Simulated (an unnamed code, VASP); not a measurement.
# ZrN: VASP beside the unnamed code

```
Zr N
1.0
     0.00000    2.46178    2.46178
     2.46178    0.00000    2.46178
     2.46178    2.46178    0.00000
Zr N
1 1
Direct
  0.00000 0.00000 0.00000
  0.25000 0.25000 0.25000
```

Alike in both runs: functional PBEsol; k mesh 8 × 8 × 8; occupations gaussian, width 0.1 eV; no spin polarisation.

The unnamed code relaxed the structure, and its values are those at the end. VASP's run is a single point on that final structure, the one shown.

```csv
,VASP,unnamed code
version,VASP 6.6.1,unnamed code
potentials or method,"VASP PAW PBE potentials, release 64 (Zr_sv, N)","scalar-relativistic, plane waves, PAW"
plane-wave cutoff (eV),520,420
valence electrons in the cell,17,17
```

```csv
,VASP,unnamed code,unnamed code less VASP
gap on the k mesh at the Fermi level (eV),none,none,-
pressure (GPa),0.3,0.0,-0.30
```

A gap of «none» marks a metal or a gap that the smearing closes. The functional is the same, so the differences come from potentials, cutoffs and numerics.

Caveats: the PAW data sets were made with another functional, which shifts forces and pressure a little (VASP).
